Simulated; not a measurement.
**KNi2S2: a workflow**

**What was measured.** A cell as deposited of tetragonal KNi2S2 (space group I4/mmm), temperature not stated, from the Crystallography Open Database (1989), has a, c = 3.791, 12.829 Å and 18.44 Å³/atom.

Computed with an electronic-structure code (plane waves, PAW, 500 eV cutoff): r²SCAN, scalar-relativistic, collinear spin, Γ-centred 10×10×10 mesh, 0.05 eV Gaussian smearing. The datasets are the program's generated set soft_2.

The chain of runs began from a cell as deposited in COD, expanded in volume.

The first cell, 1 % over the database's volume:

```yaml
crystal:
  lattice:
    - [-1.90180, 1.90180, 6.43581]
    - [1.90180, -1.90180, 6.43581]
    - [1.90180, 1.90180, -6.43581]
  atoms:
    - { symbol: K, position: [0.00000, 0.00000, 0.00000] }
    - { symbol: Ni, position: [0.75000, 0.25000, 0.50000] }
    - { symbol: Ni, position: [0.25000, 0.75000, 0.50000] }
    - { symbol: S, position: [0.36000, 0.36000, 0.00000] }
    - { symbol: S, position: [0.64000, 0.64000, 0.00000] }
```

Starting moments (μB, in the order of the atoms): 0.0, 2.0, 2.0, 0.0, 0.0.

The first steps of the search for zero pressure:

```
run        level    k-mesh                                   kind  V (Å³/atom)  P (GPa)  gap on the mesh (eV)  largest moment (μB)
  1  PBE, 420 eV     8×8×8                 cell and atoms relaxed        18.36      0.0                 metal                 0.21
  2       r²SCAN  10×10×10  shape and atoms relaxed, volume fixed        18.36     -0.8                 metal                 1.11
```

(1) At which volume does r²SCAN reach zero pressure?

Answer:

(1) 18.05 Å³/atom, about 3.1 % under the start.

The steps that followed:

```
run   level    k-mesh                                   kind  V (Å³/atom)  P (GPa)  E − E(final) (meV/atom)  gap on the mesh (eV)  largest moment (μB)
  3  r²SCAN  10×10×10  shape and atoms relaxed, volume fixed        18.26     -0.5                      0.4                 metal                 1.10
  4  r²SCAN  10×10×10  shape and atoms relaxed, volume fixed        18.08     -0.1                      0.0                 metal                 1.10
  5  r²SCAN  10×10×10  shape and atoms relaxed, volume fixed        18.05      0.0                      0.0                 metal                 1.09
```

The cell is relaxed to zero pressure at this level.

The final structure (symmetry read at 0.01 Å). Symmetry: I4/mmm, No. 139, tetragonal system. Conventional cell: a = 3.706 Å, b = 3.706 Å, c = 13.147 Å, α = 90.00°, β = 90.00°, γ = 90.00°. K (site symmetry 4/mmm) has 8 S at 3.27 Å and 4 K at 3.71 Å as nearest neighbours. Ni (site symmetry -4m2) has 4 S at 2.28 Å and 4 Ni at 2.62 Å as nearest neighbours. Around S (site symmetry 4mm) lie 4 Ni at 2.28 Å. (Neighbours are counted to 15 % beyond the shortest distance.)

- Among 3 magnetic starts the lowest energy, to 0.5 meV/atom, came from: ferromagnetic; small parallel starting moments. The next state (no spin polarisation) lies 58.1 meV/atom higher.
- At the final geometry the gap, band path included, is zero (metallic) and the site spin moments are Ni 1.09; S 0.23 μB.
- The equation of state gives B0 = 48 GPa.
- Against the elements' standard states, run alike and uncorrected, the formation energy is -0.74 eV/atom.
- The runs in the table took roughly 50 core-minutes.

**Against experiment.** r²SCAN gives 3.706, 13.147 Å and 18.05 Å³/atom, −2.1 % in volume (−0.7 % in length) from the database's cell. The axes miss by −2.3 %, +2.5 %, so errors cancel in the volume. The static lattice lacks zero-point motion and thermal expansion, roughly 1.4 to 3.6 % in volume at 300 K (room temperature assumed) by Grüneisen's rule, γ·3k_BT/(B0·V0) with γ of 1 to 2.5; that covers some of the miss, perhaps all. The database's entry may also be off.

The run wasn't fully tested for a lower electronic state. Site moments are of spin, integrated over atomic spheres. No antiparallel order was tried.
